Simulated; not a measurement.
# TiAl (Pm-3m): settings compared, part 2 of 2

The steps go on from the part before.

### Step 5. Optical spectrum, exchange-only PBE+D4

The input, input.yaml:

```yaml
crystal:
  lattice: { a: 3.179064, b: 3.179064, c: 3.179064, alpha: 90.0, beta: 90.0, gamma: 90.0 }
  space_group: 221
  reduce_to_primitive: true
  atoms:
    - { symbol: Ti, wyckoff: "1a", position: [0.0, 0.0, 0.0] }
    - { symbol: Al, wyckoff: "1b", position: [0.5, 0.5, 0.5] }
hamiltonian:
  xc: { exchange: pbe, correlation: none }
  pseudopotentials: { kind: paw }
  dispersion: d4
kpoints:
  mp_grid: { grid: [8, 8, 8] }
scf:
  occupations: { method: cold, width: 0.025 }
  n_extra_bands: 12
output:
  eigenvalues: true
  optics: { e_range: [0, 14], sigma: 0.05, nscf_kmesh: { grid: [11, 11, 11] } }
  write_density: true
  write_potential: true
  elf: true
  volumetric_format: npy
```

Potentials or basis: built-in PAW.

Command:

```
> dft run input.yaml --threads 1 --pin off --max-ram 2560MiB --backend cpu --events-out ev --progress --plain --runs-dir out
```

The program printed:

```text
Warning: the engine holds no damping parameters fitted to this dispersion correction and functional, so the run takes those fitted to pbe (hamiltonian.dispersion, under Limitations)
Warning: RAYON_NUM_THREADS=1 ignored (pool sized by the plan → 1); use --threads N
crystal.space_group: 221 is read as Pm-3m: the typed cell holds Ti1Al1 (Ti 1a, Al 1b). Least distances (Å): Ti–Ti 3.179, Ti–Al 2.753, Al–Al 3.179
crystal.space_group generates its sites in this order, which a site index counts, at these fractional coordinates of the primitive cell where crystal.reduce_to_primitive is true, and else of the cell that is read (crystal.supercell repeats the list replica by replica, and crystal.defects acts on that): 0: Ti [0.000000, 0.000000, 0.000000]; 1: Al [0.500000, 0.500000, 0.500000];
scf.n_extra_bands = 12 over 8 filled bands (N_el = 15.0): the run solves 20 bands
Engine: dft, aarch64-unknown-linux-gnu
Pseudopotentials: kind: paw
Pseudopotential: Ti, paw, valence charge 12, recommended cutoff 420 eV (normal), Ti.paw
Pseudopotential: Al, paw, valence charge 3, recommended cutoff 420 eV (normal), Al.paw
Functional definition: unnamed
  exchange = pbe_x
  correlation = 0
Crystal: 2 atoms, lattice volume = 32.129 Å³
Basis set: ecut = 420 eV, 619 PW (Γ)
Bands: 20, of which v1, the nominal top of the filled ones, is band 8 counted from 1 (7 counted from 0)
Symmetry: 48 space group operations
Space group: Pm-3m (ITA 221), of the structure as read, at distance tolerance 3.2e-5 Å
k-points: 35 of 512
Non-local potential: Ti, projectors of the file, l = 0: 3, l = 1: 2, l = 2: 3, l = 3: 1
Non-local potential: Al, projectors of the file, l = 0: 2, l = 1: 2, l = 2: 1
[... 22 lines left out ...]
Optics k sum: 9 of 56 k-points
Optics k sum: 12 of 56 k-points
Optics k sum: 14 of 56 k-points
[... 76 lines left out ...]
Optics k sum: 54 of 56 k-points
Optics k sum: 56 of 56 k-points
SCF converged after 7 iterations
Stability not checked: this state was not tested for a lower state beside it, because cold or Methfessel-Paxton smearing, or corrected tetrahedra, fill the levels in a way that the test cannot read (fill_not_monotonic; see scf.lower_state_search)
Free energy (F): -2998.079551 eV
Harris-Foulkes:  -2998.079551 eV  (|F-HF|=9.09e-13)
Internal energy: -2998.079908 eV  (E = F + TS)
E sigma→0 (E₀):  -2998.079670 eV
Entropy (-TS):   0.000357 eV (0.178 meV/atom)
Fermi energy:    13.005619 eV
--- Per-component energies (eV) ---
  E_band       = -138.737827
  E_kinetic    = 296.722752
  E_local      = -1019.945377  (includes V_loc(G=0)·N_el)
  E_nonlocal   = 17.703457
  E_hartree    = 435.325024
  E_xc         = -123.736712
  E_vxc        = -136.163628  (∫ρ·V_xc dr)
  E_paw        = -1489.706930  (= ΣΔE_a)
  E_vpaw       = -167.705186  (= ΣTr[D̂ρ^β])
  E_aug_tail   = 0.000128  (compensation charges beyond the density's cutoff)
  E_ewald      = -1113.913820
  E_disp       = -0.575398  (pairwise vdW)
  E_core_change = 0.046969  (= ΣΔE_core)
  E_smearing   = 0.000357  (= −TS)
  E_closure    = 0.000000  (closes the sum)
  Σ components = -2998.079551   (vs F -2998.079551, Δ=0.00e0)
--- Band table (eV; the first three rows and the last of 35) ---
  k-point 0: bands = ["-43.7723", "-20.0388", "-20.0388", "-20.0388", "3.7343", "11.5393", "11.5393", "14.8145", "14.8145", "14.8145", "17.4187", "17.4187", "17.4187", "21.7110", "21.7110", "24.6981", "30.7777", "30.7777", "30.7777", "31.3301"]
  k-point 1: bands = ["-43.7701", "-20.0643", "-20.0366", "-20.0366", "3.9822", "11.3950", "11.6489", "14.4343", "14.4343", "14.8436", "16.5420", "17.9814", "17.9814", "21.3927", "22.4806", "25.5884", "28.7762", "28.7762", "30.4492", "30.6030"]
  k-point 2: bands = ["-43.7648", "-20.1254", "-20.0313", "-20.0313", "4.7042", "10.6279", "11.9369", "13.7992", "13.7992", "14.9149", "15.7073", "19.1870", "19.1870", "20.6082", "23.2073", "26.4423", "26.4423", "28.1681", "29.4348", "30.0846"]
  k-point 34: bands = ["-43.7286", "-20.1655", "-20.1655", "-20.1655", "9.9167", "9.9167", "9.9167", "13.4829", "15.7316", "15.7316", "16.0071", "16.0071", "16.0071", "19.4881", "19.4881", "19.4881", "23.3385", "34.8502", "34.8502", "37.7855"]
```

rho_z.tsv:

```text
# z_ang	rho[e/angstrom^3]
# format = dft-planar-average/11
# lattice	3.179064000	0.000000000	0.000000000
# lattice	0.000000000	3.179064000	0.000000000
# lattice	0.000000000	0.000000000	3.179064000
# sites	2
# site	22	0.000000000	0.000000000	0.000000000
# site	13	1.589532000	1.589532000	1.589532000
0.000000	1.175220e0
0.132461	1.115916e0
0.264922	9.520008e-1
0.397383	7.278842e-1
0.529844	5.091635e-1
0.662305	3.490324e-1
[... 16 lines left out ...]
2.914142	9.520008e-1
3.046603	1.115916e0
```

Run time: 30 s. Hardware: 1 thread of Arm Neoverse V2, shared host; peak memory 0.6 GiB.

Results:

```yaml
Free_energy: -2998.0796 eV
Band_gap_on_the_k_mesh: none (metal or under the smearing width)
```

Dielectric function (mean over the directions given):
```csv
energy (eV),real part,imaginary part
0.30,-141.66,20.16
0.60,-22.43,31.21
1.00,4.87,25.48
1.30,8.49,24.72
1.70,-1.30,29.98
2.00,-5.11,20.46
2.40,-1.12,14.71
2.70,1.15,14.14
3.10,-3.16,15.43
3.40,-3.91,9.30
3.80,-1.50,8.44
4.10,-1.39,6.30
4.50,1.10,5.32
4.80,2.21,4.92
5.20,3.60,9.20
5.50,3.51,7.61
5.90,7.31,13.04
6.20,3.50,17.92
6.60,-10.66,16.90
6.90,-8.69,8.39
7.30,-7.99,5.87
7.60,-7.24,4.35
8.00,-5.80,2.83
8.30,-4.88,2.34
8.70,-4.19,2.07
9.00,-3.95,1.74
9.40,-3.44,1.27
9.70,-3.01,1.01
10.10,-2.60,0.84
10.40,-2.33,0.69
10.80,-1.96,0.56
11.10,-1.72,0.52
11.50,-1.48,0.49
11.80,-1.40,0.40
12.20,-1.16,0.32
12.50,-1.00,0.29
12.90,-0.82,0.27
13.20,-0.70,0.27
13.60,-0.57,0.28
14.00,-0.51,0.26
```

Caveat: spectra need much finer meshes, so this one isn't converged; independent-particle spectra lack excitons; the intraband (Drude) part of a metal's response may be missing; pairwise dispersion overbinds metals, which lowers pressure and volume; the PAW data sets come from PBE, with cores solved anew for the run's functional, which leaves a small shift of forces and pressure; the dispersion damping was fitted for another functional or another form of the correction.

### Step 6. The runs side by side

```tsv
task	level	potentials or basis	cell	cutoff (eV)	smearing	broadening	gap on the mesh (eV)	pressure (GPa)
ladder of functionals	rPW86-PBE	built-in PAW	as given	420	gaussian 0.01 eV	-	none	1.8
density of states	LDA	PseudoDojo standard (LDA files)	volume scaled by 1.25	1143	tetrahedron	-	none	-19.8
optical spectrum	exchange-only PBE+D4	built-in PAW	as given	420	cold 0.025 eV	0.05 eV	none	-
```

Alike in all rows: no spin polarisation; k mesh 8 × 8 × 8.

Caveats: the PAW data sets come from PBE, with cores solved anew for the run's functional, which leaves a small shift of forces and pressure (some runs); with tetrahedron occupations forces and stress needn't match the slope of the energy (some runs); spectra need much finer meshes, so this one isn't converged (some runs); independent-particle spectra lack excitons (some runs); the intraband (Drude) part of a metal's response may be missing (some runs); pairwise dispersion overbinds metals, which lowers pressure and volume (some runs); the dispersion damping was fitted for another functional or another form of the correction (some runs).

Absolute energies hang on the potentials; compare differences alone.
